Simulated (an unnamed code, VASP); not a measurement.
# Two plane-wave programs on CdO (Monteponite)

```
CELL_PARAMETERS angstrom
0.00000 2.34950 2.34950
2.34950 0.00000 2.34950
2.34950 2.34950 0.00000
ATOMIC_POSITIONS crystal
Cd 0.00000 0.00000 0.00000
O 0.50000 0.50000 0.50000
```

Alike in both runs: task relaxation of cell and atoms; functional HSEsol; k mesh 5 × 5 × 5; occupations fermi-dirac, width 0.05 eV; no spin polarisation.

|  | VASP | unnamed code |
| --- | --- | --- |
| version | VASP 6.6.1 | unnamed code |
| potentials or method | VASP PAW PBE potentials, release 64 (Cd, O) | unnamed-code PAW |
| plane-wave cutoff (eV) | 600 | 420 |
| valence electrons in the cell | 18 | 26 |

The unnamed code gave:

```
gap on the k mesh at the Fermi level, each at its own relaxed structure (eV) : 1.03
relaxed volume (Å³/atom)                                                     : 12.61
relaxed cell length with the largest relative difference (Å)                 : 3.291
energy change over the relaxation (meV/atom)                                 : -5
```

Problem. What did VASP give for the same quantities?

Solution. gap on the k mesh at the Fermi level, each at its own relaxed structure (eV): 0.99; relaxed volume (Å³/atom): 12.73; relaxed cell length with the largest relative difference (Å): 3.302; energy change over the relaxation (meV/atom): -2.

The two sets of potentials don't hold the same shells in valence.

Caveats: the k mesh is coarse (spacing up to 0.46 Å⁻¹), so the values aren't converged, least of all with exact exchange; the PAW data sets were made with another functional, which shifts forces and pressure a little (VASP); an odd mesh through Γ misses points on the zone boundary, where band edges often lie (VASP); odd divisions of the mesh miss points on the zone boundary, where band edges often lie, so the gap on the mesh can be too wide (unnamed code); the plane-wave basis is chosen anew once the cell has moved, so the energies of steps on either side of that aren't comparable (unnamed code); the pressure holds a Pulay correction of +0.5 GPa for the finite cutoff (unnamed code); the PAW data sets come from PBE, with cores solved anew for the run's functional, which leaves a small shift of forces and pressure (unnamed code).

How long it took:

|  | VASP | unnamed code |
| --- | --- | --- |
| wall time | not given | 40 s |
| run on | 1 core | 2 threads |
| processor | AMD EPYC 7R43 (Zen 3) | Arm Neoverse V1 |
| launch command | `mpirun -np 1 vasp_std > vasp.out` | `dft run input.yaml --threads 2 --pin off --max-ram 5632MiB --backend cpu --events-out ev --progress --plain --runs-dir out` |

Each time is that of a single run on a shared host, so it is rough. The unnamed code's time covers its whole relaxation, of 7 steps. The unnamed code was a development build.
